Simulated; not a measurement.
**HCl (Cmc2_1), one atom moved over a plane**

Level of theory: DFT LDA, scalar-relativistic, plane waves, PAW. Settings: plane waves to 420 eV, k-mesh 6×6×4 (Γ-centred), Gaussian smearing 0.05 eV. No spin polarisation. Energies are free energies at this smearing, counted from the undisturbed cell; pressure is positive in compression.

The undisturbed cell (as given, not relaxed at this level; it stands at 2.0 GPa, and it needn't be the usual structure):

```yaml
crystal:
  lattice:
    - [2.91250, -2.52650, 0.00000]
    - [2.91250, 2.52650, 0.00000]
    - [0.00000, 0.00000, 5.37300]
  atoms:
    - { symbol: H, position: [0.91900, 0.08100, 0.83000] }
    - { symbol: H, position: [0.08100, 0.91900, 0.33000] }
    - { symbol: Cl, position: [0.75000, 0.25000, 0.00000] }
    - { symbol: Cl, position: [0.25000, 0.75000, 0.50000] }
```

The cell holds molecules and no dispersion correction was added, so their binding is poorly described.

Atom 3 (Cl) is moved by p along (0.707, 0.707, 0.000) and q along (0.000, 0.000, 1.000) (Å), all else fixed. Points are written (p, q).

Energy above the undisturbed cell in eV/cell (a dash: not computed):

| p \ q | -0.450 | -0.225 | 0.000 | 0.225 | 0.450 |
| --- | --- | --- | --- | --- | --- |
| -0.450 | 12.32 | 4.28 | 0.81 | -0.01 | 0.37 |
| 0.000 | 3.08 | – | 0.00 | – | 0.63 |
| 0.450 | 0.10 | – | 0.39 | – | 1.46 |

Pressure in GPa:

```csv
p \ q,-0.450,-0.225,0.000,0.225,0.450
-0.450,42.4,21.4,8.3,1.6,-1.1
0.000,17.2,–,2.0,–,-3.3
0.450,1.0,–,-3.3,–,-4.7
```

Gap on the k-mesh in eV:

```
 p \ q  -0.450  -0.225  0.000  0.225  0.450
-0.450    5.58    5.69   5.68   5.32   4.39
 0.000    5.47       –   5.37      –   3.78
 0.450    4.83       –   4.17      –   2.63
```

Time and hardware: 11 of the runs behind this (LDA single point; inputs of 4 atoms) took 3.4 to 8.8 s of wall time each (median 6.7 s), on one thread (processor not recorded). Launch command: `dft run input.yaml --threads 1 --pin off --max-ram 1228MiB --backend cpu --events-out ev --progress --plain --runs-dir out`. The program was a development build.
